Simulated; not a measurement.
## BaBrF: the effect of functional

Crystal: BaBrF.

```xyz
6
Lattice="4.5080 0.0000 0.0000 0.0000 4.5080 0.0000 0.0000 0.0000 7.4410" Properties=species:S:1:pos:R:3 pbc="T T T"
Ba    0.0000    2.2540    6.0190
Ba    2.2540    0.0000    1.4220
Br    0.0000    2.2540    2.6066
Br    2.2540    0.0000    4.8344
F     2.2540    2.2540    0.0000
F     0.0000    0.0000    0.0000
```

Alike in all runs:

| Quantity | Value |
| --- | --- |
| Program | unnamed code |
| Task | band structure |
| Potentials or basis | built-in PAW |
| k mesh | 6 × 6 × 4 |
| Occupations | fermi-dirac, width 0.05 eV |
| Spin | no spin polarisation |

```tsv
functional	cutoff	gap on the mesh (eV)	pressure (GPa)	largest force (eV/Å)
LDA	420 eV (not typed: the program's choice for these potentials)	4.63	-3.4	0.20
PBEsol	420 eV (not typed: the program's choice for these potentials)	?	?	?
r2SCAN	500 eV (not typed: the program's choice for these potentials)	5.38	0.5	0.02
```

Q: What does the run with functional PBEsol give?

A: gap on the mesh 4.72 eV; pressure -1.3 GPa; largest force 0.07 eV/Å.

Caveats: spin-orbit coupling is left out, which moves the levels of the heavy elements; the PAW data sets come from PBE, with cores solved anew for the run's functional, which leaves a small shift of forces and pressure.

Wall-clock times with 6 atoms in the input: PBEsol band structure, 15 s on 2 threads of Arm Neoverse V2; r2SCAN band structure, 26 s on 2 threads of Arm Neoverse V2; LDA band structure, 35 s on one thread of Intel Xeon at 2.3 GHz. The times give a sense of scale, and aren't a controlled comparison. The hosts were shared, and the program was a development build.
